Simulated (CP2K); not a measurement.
K2S under changes of volume

One of the cells (33.959 Å³/atom); the others are scaled copies at fixed shape and fractional positions:

```xyz
3
Lattice="5.2424 0.0000 0.0000 2.6212 4.5401 0.0000 2.6212 1.5134 4.2804" Properties=species:S:1:pos:R:3 pbc="T T T"
K     2.6212    1.5134    1.0701
K     7.8636    4.5401    3.2103
S     0.0000    0.0000    0.0000
```

The cell is a database's computed one.

| Quantity | Value |
| --- | --- |
| Program | CP2K 2026.2 |
| Functional | PBEsol |
| Potentials or basis | POTENTIAL_UZH K GTH-PBE-q9, S GTH-PBE-q6; TZVP-MOLOPT-PBE-GTH basis |
| Density cutoff | 6123 eV |
| k mesh | 6 × 6 × 6 |
| Occupations | fermi-dirac, width 0.05 eV |
| Spin | no spin polarisation |

| volume (Å³/atom) | energy over the lowest point (meV/atom) | pressure (GPa) | gap on the mesh (eV) |
| --- | --- | --- | --- |
| 31.921 | ? | ? | ? |
| 32.601 | 0.73 | 0.4 | 2.35 |
| 33.280 | 0.00 | 0.0 | 2.30 |
| 33.959 | 0.98 | -0.4 | 2.25 |
| 34.638 | 3.50 | -0.8 | 2.20 |
| 35.317 | 7.39 | -1.1 | 2.16 |
| 35.997 | 12.51 | -1.3 | 2.11 |

What does the run at 31.921 Å³/atom give?

Energy over the lowest point 3.36 meV/atom; pressure 0.9 GPa; gap on the mesh 2.40 eV.

Worked out: A Birch-Murnaghan fit of order 3 (a polynomial in V^(-2/3)) to the other rows has its minimum at 33.22 Å³/atom with B0 = V·E''(V) = 20 GPa and B' = 4.5. It gives 3.39 meV/atom at 31.921 Å³/atom, against the run's 3.36, and -dE/dV = 0.9 GPa, against 0.9. A straight line through the other rows of the gap, of slope -2.41 eV per unit of ln V, extrapolates to 2.40 eV, against the run's 2.40.

Energies are extrapolated to zero smearing.

Caveats: the potentials were made for another functional, which shifts forces and pressure; the basis of atomic orbitals isn't converged, which shifts pressures, moduli and gaps.

A mesh can miss the band edges.

Cost: 7 timed runs behind this (PBEsol single point; inputs of 3 atoms) needed 76 s to 1.9 min of wall time each (median 86 s), on one thread of Arm Neoverse N1. Launch command: `OMP_NUM_THREADS=1 cp2k.psmp -i k2s_eos.inp -o k2s_eos.out`. The hosts were shared with other jobs, which can slow a run.
